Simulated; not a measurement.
# BPd2: under pressure

The task here is to estimate one member of a computed series from the others.

Program: an electronic-structure code. Level of theory: DFT PBEsol, scalar-relativistic, plane waves, PAW. These are calculated values, not measurements.

1 further run of the same task is left out (set aside as unsound or not needed).

### The starting structure

The structure is orthorhombic, space group Pnnm (No. 58). Conventional cell: a = 4.701 Å, b = 5.081 Å, c = 3.117 Å, α = 90.00°, β = 90.00°, γ = 90.00°. B (site symmetry 2/m) has 6 Pd at 2.10 to 2.12 Å in its first shell of neighbours. Around Pd (site symmetry m) lie 3 B at 2.10 to 2.12 Å.

Coordinates:

```cif
data_structure
_symmetry_space_group_name_H-M 'Pnnm'
_symmetry_Int_Tables_number 58
_cell_length_a 4.7010
_cell_length_b 5.0815
_cell_length_c 3.1168
_cell_angle_alpha 90.000
_cell_angle_beta 90.000
_cell_angle_gamma 90.000
_cell_volume 74.45
loop_
_atom_site_label
_atom_site_type_symbol
_atom_site_symmetry_multiplicity
_atom_site_Wyckoff_symbol
_atom_site_fract_x
_atom_site_fract_y
_atom_site_fract_z
_atom_site_occupancy
B1 B 2 a 0.00000 0.00000 0.00000 1
Pd1 Pd 4 g 0.25272 0.34459 0.00000 1
```

It is the result of an earlier relaxation at this level (volume 12.41 Å³/atom; gap on the mesh: none (metal)).

The first run:

The input, input.yaml:

```yaml
crystal:
  lattice:
    - [4.7454783475, 0.0, 0.0]
    - [0.0, 5.1296018323, 0.0]
    - [0.0, 0.0, 3.1463162888]
  atoms:
    - { symbol: B, position: [0.0, 0.0, 0.0] }
    - { symbol: B, position: [0.5, 0.5, 0.5] }
    - { symbol: Pd, position: [0.2527230725, 0.3445926508, 0.0] }
    - { symbol: Pd, position: [0.7472769275, 0.6554073492, 0.0] }
    - { symbol: Pd, position: [0.7527230725, 0.1554073492, 0.5] }
    - { symbol: Pd, position: [0.2472769275, 0.8445926508, 0.5] }
basis:
  ecutwfc: 420
kpoints:
  mp_grid: { grid: [8, 8, 12] }
hamiltonian:
  xc: pbesol
scf:
  occupations: { method: gaussian, width: 0.1 }
output:
  forces: true
  stress: true
  eigenvalues: true
relax:
  adjacent_minimum: "off"
  f_tol: 0.008
  max_steps: 50
  cell: { stress_tol: 0.08, p_target: -3.0 }
```

The run is started by

```console
$ dft run input.yaml --threads 1 --pin off --max-ram 2560MiB --backend cpu --events-out ev --progress --plain --runs-dir out
```

Steps of the session up to this table: Relaxing at -3 GPa; Relaxing at 3 GPa; Target pressure 8 GPa; Relaxing at 15 GPa; 30 GPa; 60 GPa.

One table of the session follows, with a row left open; its other results are not shown here.

It belongs to the step «Volume, cell and gap against pressure». Lengths are those of the vectors of the cell that was run:

```
P (GPa)  V (Å³/atom)  a (Å)  b (Å)  c (Å)  ΔH (eV/atom)
     -3        12.61  4.730  5.100  3.136        -0.234
      0        12.41  4.701  5.081  3.117         0.000
      3            ?      ?      ?      ?             ?
      8        11.97  4.643  5.037  3.070         0.608
     15        11.64  4.604  5.002  3.033         1.123
     30        11.08  4.546  4.934  2.964         2.186
     60        10.27  4.479  4.845  2.839         4.179
```

**Question.** Estimate the row for P (GPa) = 3.

Worked estimate for «V (Å³/atom)». A straight line through the neighbours (0, 12.41) and (8, 11.97) gives 12.41 + (11.97 − 12.41) × (3 − 0) / (8 − 0) = 12.25; a parabola fitted to 4 rows on both sides gives 12.24.

**Answer.** V (Å³/atom): 12.23; a (Å): 4.677; b (Å): 5.064; c (Å): 3.098; ΔH (eV/atom): 0.231. In «V (Å³/atom)» the line misses by +0.02 and the parabola by +0.01.

ΔH is E + PV over the energy at zero pressure; a, b and c are the vectors of the computed cell. 

Time and hardware: 7 timed runs behind this (inputs of 6 atoms) needed 2 to 2.8 min of wall time each (median 2.1 min), on one thread of Arm Neoverse V2. Of these: PBEsol cell relaxation, 2.8 min. The hosts were shared, and the program was a development build.
